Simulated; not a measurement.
## Calculated Mo-97 nuclear quadrupole resonance for Mo2C

Cell: a COD entry whose atoms were relaxed with PBE, the cell held.

Space group Pbcn (No. 60); a = 4.7350, b = 6.0250, c = 5.2100 Å.

```
site  Wyckoff  site symmetry       x       y       z
  Mo       8d              1  0.2461  0.1227  0.0794
   C       4c            .2.  0.0000  0.3773  0.2500
```

One atom of each set is listed.

All values are calculated (DFT, PBE, plane waves and PAW (field gradients read without the response of the frozen cores, which leaves them typically 4 to 6 % off), scalar-relativistic, 420 eV cutoff, Γ-centred 7×6×7 k-points, Fermi–Dirac smearing 0.05 eV), not measured.

Mo-97: I = 5/2, Q = 255.0 mb (year-2017 value). Static lattice, zero field.

(1) The simulated lines lie at 7.68, 10.9 MHz. What are |C_Q|, η and |V_zz| at Mo?

Answers

(1) For I = 5/2 and η = 0 the lines are 3|C_Q|/20 and twice that; η pulls their ratio below 2. Here |C_Q| = 38.7 MHz, η = 0.59 and |V_zz| = 6.27 × 10²¹ V/m². The calculation gives V_zz negative; the lines don't show the sign. The site has 3 C at 2.10–2.12 Å.

The run finds no gap above 0.1 eV (a metal, or nearly one), so the gradients can move by 10 % or more with the k-mesh. Without spin–orbit coupling (the program notes it for Mo) the gradients can shift by some per cent, and by up to a factor of two, as the program warns.

The run behind this (12 atoms in its input) took 81 s of wall time on one thread of Intel Xeon 6975P-C (Granite Rapids), with a peak memory of 0.89 GiB. Launch command: `dft run input.yaml --threads 1 --pin off --max-ram 3072MiB --backend cpu --events-out ev --progress --plain --runs-dir out`. The host was shared, and the program was a development build.
